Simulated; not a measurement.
Input of a run:

The input input.yaml:

```yaml
crystal:
  lattice:
    - [0.0, 3.2825, 3.2825]
    - [3.2825, 0.0, 3.2825]
    - [3.2825, 3.2825, 0.0]
  atoms:
    - { symbol: Bi, position: [0.5, 0.5, 0.5] }
    - { symbol: La, position: [0.0, 0.0, 0.0] }
kpoints:
  mp_grid: { grid: [7, 7, 7] }
scf:
  occupations: { method: fermi_dirac, width: 0.05 }
hamiltonian:
  xc: blyp
  dispersion: d4
  pseudopotentials: { kind: all_electron, lapw: { basis_error: 0.001 } }
output:
  forces: true
  stress: true
relax:
  f_tol: 0.005
  max_steps: 60
  cell: {}
```

Potentials or basis: all-electron LAPW, scalar-relativistic.

Launch:

```console
$ dft run input.yaml --threads 2 --pin off --max-ram 6144MiB --backend cpu --events-out ev --progress --plain --runs-dir out
```

(1) What does it give for the relaxed volume?

(2) Estimate the relaxed cell.

## Answers

(1) 36.73 Å³/atom.

(2) a = 4.701 Å, b = 4.701 Å, c = 4.701 Å, α = 60.00°, β = 60.00°, γ = 60.00°.

Time and hardware: the BLYP+D4 cell relaxation behind this (2 atoms in its input) took 18 s of wall time on 2 threads of Arm Neoverse V1, with a peak memory of 0.31 GiB. The host was shared, so the time is rough. The program was a development build.
